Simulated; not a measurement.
CuPd:

```xyz
2
Lattice="1.3546 0.7821 4.2190 -1.3546 0.7821 4.2190 0.0000 -1.5641 4.2190" Properties=species:S:1:pos:R:3 pbc="T T T"
Pd    0.0000    0.0000    6.3284
Cu    0.0000    0.0000    0.0000
```

The cell comes from a database or a generator and needn't be the stable form of this composition.

| Item | Value |
| --- | --- |
| Program | unnamed code |
| Task | relaxation of cell and atoms |
| Functional | HF |
| Potentials or basis | built-in PAW |
| Cutoff | 420 eV (not typed: the program's choice for these potentials) |
| k mesh | 6 × 6 × 6 |
| Occupations | fermi-dirac, width 0.05 eV |
| Spin | no spin polarisation |

At the start: volume 13.41 Å³/atom.

Task: How do energy, volume and symmetry change on relaxing?

Result: It ends after 10 steps and the volume is 16.76 Å³/atom (+25.0 %); space group R-3m (No. 166, to 0.05 Å).

Step by step:
```csv
step,energy change (eV),largest force (eV/Å),volume (Å³)
1,0.0000,0.0000,26.82
2,-0.2868,0.0000,29.91
3,-0.3534,0.0000,32.09
4,-0.3607,0.0000,33.49
5,-0.3589,0.0000,33.82
6,-0.3583,0.0000,33.89
7,-0.4272,0.0000,33.89
8,-0.4318,0.0000,33.56
9,-0.4324,0.0000,33.51
10,-0.4267,0.0000,33.51
```

Final structure:
```
CELL_PARAMETERS angstrom
1.50484 0.86882 4.27233
-1.50484 0.86882 4.27233
0.00000 -1.73764 4.27233
ATOMIC_POSITIONS crystal
Pd 0.50000 0.50000 0.50000
Cu 0.00000 0.00000 0.00000
```

Caveat: the k mesh is coarse (spacing up to 0.45 Å⁻¹), so the values aren't converged, least of all with exact exchange; the volume moved by over 15 %; the plane-wave basis is chosen anew once the cell has moved, so the energies of steps on either side of that aren't comparable; the pressure holds a Pulay correction of +1.9 GPa for the finite cutoff; the PAW data sets come from PBE, with cores solved anew for the run's functional, which leaves a small shift of forces and pressure.

A run of the HF cell relaxation behind this (2 atoms in its input) took 9.9 min of wall time on 2 threads of Arm Neoverse N1, with a peak memory of 1.4 GiB. Launch command: `dft run input.yaml --threads 2 --pin off --max-ram 5632MiB --backend cpu --events-out ev --progress --plain --runs-dir out`. The host was shared, and the program was a development build.
